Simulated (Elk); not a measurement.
## Turning relativity up and down in LaP

```
La P
1.0
     0.00000    3.01250    3.01250
     3.01250    0.00000    3.01250
     3.01250    3.01250    0.00000
La P
1 1
Direct
  0.00000 0.00000 0.00000
  0.50000 0.50000 0.50000
```

The cell is entry 1538844 of the Crystallography Open Database, unrelaxed.

All numbers are LDA results (scalar-relativistic) from Elk 11.2.3 (with local patches), with a Γ-centred 9×9×9 k mesh, Fermi–Dirac smearing of 0.054 eV, R·Kmax = 7.5, lmax = 8, sphere radii La 3.02, P 2.37 bohr, no spin polarisation. Methods: all-electron APW+lo with Dirac cores.

Spin–orbit coupling is left out of the bands (the Dirac cores keep it), which matters for the heavy atoms. Elk's basis wasn't converged run by run.

The speed of light is multiplied by the factor in the first column at a fixed cell: 100 is the non-relativistic limit, and factors under 1 make relativity stronger than in nature. Core levels are depths below the Fermi level (valence top where gapped); d and s states are counted within 12 eV under the Fermi level.

| c/c0 | gap (eV) | La 4s (eV) | La 4p splitting (eV) | centre of filled d (eV) | filled s in the sphere (e) | sphere electrons − Z, La |
| --- | --- | --- | --- | --- | --- | --- |
| 1 | 0.00 | 257.7 | 17.22 | -1.77 | 0.14 | ? |
| 1.3 | 0.00 | 248.0 | ? | -1.71 | 0.13 | -1.951 |
| 2 | 0.00 | 240.2 | 3.93 | -1.65 | 0.12 | -1.920 |
| 100 | 0.10 | 234.7 | 0.00 | -1.62 | 0.12 | -1.894 |

(1) Fill in "La 4p splitting (eV)" for the row "1.3".

(2) What belongs in the row "1", column "sphere electrons − Z, La"?

(3) One more run gave gap (eV) = 0.00, La 4s (eV) = 272.3, La 4p splitting (eV) = 28.99, centre of filled d (eV) = -1.85, filled s in the sphere (e) = 0.15, sphere electrons − Z, La = -2.006. By which factor was the speed of light scaled?

(4) How does the La 4p splitting scale with c?

Results:

(1) 9.68.

(2) -1.979.

(3) 0.8. The s level of the table deepens steadily as c falls, which places it among the rows.

(4) From c/c0 = 1 to 2 it falls from 17.22 to 3.93 eV, a power of c^-2.13. First-order theory gives c^−2; the excess comes from higher orders in (Z/c)², which pull the p1/2 state in.

Cost: 5 timed runs behind this (inputs of 2 atoms) took 19 to 22 s of wall time each (median 20 s), on one thread of Arm Neoverse V1. Launch command: `OMP_NUM_THREADS=1 elk`. The hosts were shared with other jobs.
